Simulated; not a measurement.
The system is Sb.

```
Sb
1.0
     2.15420    1.24373    3.75800
    -2.15420    1.24373    3.75800
     0.00000   -2.48746    3.75800
Sb
2
Direct
  0.76651 0.76651 0.76651
  0.23349 0.23349 0.23349
```

| Quantity | Value |
| --- | --- |
| Program | unnamed code |
| Task | relaxation of cell and atoms |
| Functional | RPBE |
| Dispersion | D3(BJ) |
| Potentials or basis | built-in PAW |
| Cutoff | 420 eV (not typed: the program's choice for these potentials) |
| k mesh | 8 × 8 × 8 |
| Occupations | fermi-dirac, width 0.05 eV |
| Spin | no spin polarisation |

At the start: volume 30.21 Å³/atom.

Problem. How do energy, volume and symmetry change on relaxing?

Solution. It ends after 8 steps and the volume is 23.12 Å³/atom (-23.5 %); space group R-3m (No. 166, to 0.05 Å).

Step by step:
```csv
step,energy change (eV),largest force (eV/Å),volume (Å³)
1,0.0000,0.2690,60.41
2,-0.5576,0.7356,52.22
3,-0.8230,0.0038,45.64
4,-0.8269,0.0803,46.59
5,-0.8287,0.0270,46.30
6,-0.8289,0.0118,46.25
7,-0.8290,0.0018,46.23
8,-0.8258,0.0018,46.23
```

Final structure:
```cif
data_structure
_symmetry_space_group_name_H-M 'P 1'
_symmetry_Int_Tables_number 1
_cell_length_a 4.1541
_cell_length_b 4.1541
_cell_length_c 4.1541
_cell_angle_alpha 56.200
_cell_angle_beta 56.200
_cell_angle_gamma 56.200
_cell_volume 46.23
loop_
_atom_site_label
_atom_site_type_symbol
_atom_site_fract_x
_atom_site_fract_y
_atom_site_fract_z
_atom_site_occupancy
Sb1 Sb 0.75001 0.75001 0.75001 1
Sb2 Sb 0.24999 0.24999 0.24999 1
```

Caveat: the volume moved by over 15 %; the plane-wave basis is chosen anew once the cell has moved, so the energies of steps on either side of that aren't comparable; the volume moved by -23 % from the deposited cell, more than functionals usually miss; pairwise dispersion overbinds metals, which lowers pressure and volume; the PAW data sets come from PBE, with cores solved anew for the run's functional, which leaves a small shift of forces and pressure.

Time and hardware: the RPBE+D3(BJ) cell relaxation behind this (2 atoms in its input) took 19 s on 2 threads of Intel Xeon at 2.7 GHz, with a peak memory of 0.42 GiB. The command was `dft run input.yaml --threads 2 --pin off --max-ram 5632MiB --backend cpu --events-out ev --progress --plain --runs-dir out`. The host was shared, and the program was a development build.
